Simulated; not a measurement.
# HCN on several surfaces: where does it stick?

Plane-wave DFT, PBE+D3(BJ), scalar-relativistic PAW potentials, cutoff 420 eV, no spin-orbit coupling; no spin polarisation. One HCN on the relaxed slab of each surface, relaxed from 2 to 3 starts; the lowest end is kept. E_ads counts from the clean slab and the free molecule, negative is bound, no zero-point or thermal terms.

| surface | area per molecule (Å²) | slab thickness (Å) |
| --- | --- | --- |
| ZnO (P6_3mc)(100), top plane ZnO | 34 | 6.6 |
| WC (P-6m2)(101), top plane C | 44 | 6.0 |
| Ta (Im-3m)(110), top plane Ta | 31 | 4.6 |

**Question.** Order the surfaces by binding, and say what becomes of the molecule.

**Answer.**
| surface | E_ads (eV) | ends as | lowest atom over the slab (Å) |
| --- | --- | --- | --- |
| Ta (Im-3m)(110), top plane Ta | -4.65 | one piece | 1.21 |
| WC (P-6m2)(101), top plane C | -2.87 | one piece | 1.03 |
| ZnO (P6_3mc)(100), top plane ZnO | -0.51 | one piece | 2.28 |

**Question.** What does that mean for selective growth or etching at 600 K?

**Answer.** Where it stays in one piece the residence time is τ = 10⁻¹³ s × exp(−E_ads/k_BT): Ta (Im-3m)(110), top plane Ta 10^26 s, WC (P-6m2)(101), top plane C 10^11 s, ZnO (P6_3mc)(100), top plane ZnO 10^-9 s. Times of over a second mean that it doesn't desorb within a process step: it stays, reacts or is displaced. The spread of 4.14 eV between the strongest and the weakest surface is 80 k_BT, which favours Ta (Im-3m)(110), top plane Ta. Selectivity in a process also hangs on barriers, coverage, defects and the groups that really cover the surface; few starts were tried, so lower ends can exist.

Spin-orbit coupling, left out, matters for the members with heavy elements. Slabs are thin, meshes coarse (errors of a tenth or two of an eV), and their faces ideal or simply closed, not reconstructed as in a reactor.

Cost: about 270 core-minutes for the runs cited, on AMD EPYC 7R43 (Zen 3), Intel Xeon Platinum 8375C (Ice Lake), Arm Neoverse V2 (shared hosts).